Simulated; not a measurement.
Runs of the program on CuO. The typed cell holds 4 atoms: a = 2.880 Å, b = 2.880 Å, c = 5.176 Å, α = 89.81°, β = 89.81°, γ = 89.22°. The cell comes from a database or a generator and needn't be the stable form of this composition.

```csv
task,level,potentials or basis,cell,k mesh,cutoff (eV),smearing,basis error allowed,mesh quality,pressure (GPa),V0 of scaled cells (Å³/atom),B0 (GPa),largest force (eV/Å)
equation of state,r2SCAN,"all-electron LAPW, scalar-relativistic",as given,9 × 9 × 5,-,fermi-dirac 0.05 eV,0.002 eV/atom,not flagged,-,10.68,177,-
relaxation of cell and atoms,LDA,"all-electron LAPW, scalar-relativistic",relaxed,7 × 7 × 4,-,fermi-dirac 0.05 eV,0.002 eV/atom,coarse,0.0,-,-,-
band structure,PBEsol,"all-electron LAPW, non-relativistic",as given,9 × 9 × 5,413,fermi-dirac 0.05 eV,0.002 eV/atom,not flagged,(b),-,-,0.01
equation of state,PBEsol,"all-electron LAPW, scalar-relativistic",as given,9 × 9 × 5,-,fermi-dirac 0.05 eV,0.001 eV/atom,not flagged,-,10.60,(a),-
single point,PBEsol,"all-electron LAPW, scalar-relativistic",as given,5 × 5 × 3,413,fermi-dirac 0.03 eV,0.002 eV/atom,coarse,-2.3,-,-,0.01
```

Alike in all rows: no spin polarisation.

**Question.** Fill in the values left out.

**Answer.** (a) 175; (b) 0.3.

Caveats: some runs use coarse meshes; the run has no spin polarisation; the cell was scaled at fixed shape and fractional positions, which overstates the stiffness of a crystal with free parameters, most of all of layers and chains (some runs); the k mesh is thin for a metal, which can move the energy by tens of meV per atom (some runs).

Not every run made on this cell is shown here.

Wall times with 4 atoms in the input: PBEsol single point, 33 s; PBEsol band structure, 73 s; LDA cell relaxation, 1.9 min; PBEsol equation of state, 7.3 min; r2SCAN equation of state, 9.1 min. They ran on 2 threads of various AMD EPYC, Arm Neoverse and Intel Xeon processors. This isn't a like-for-like benchmark. The hosts were shared with other jobs. The program was a development build.
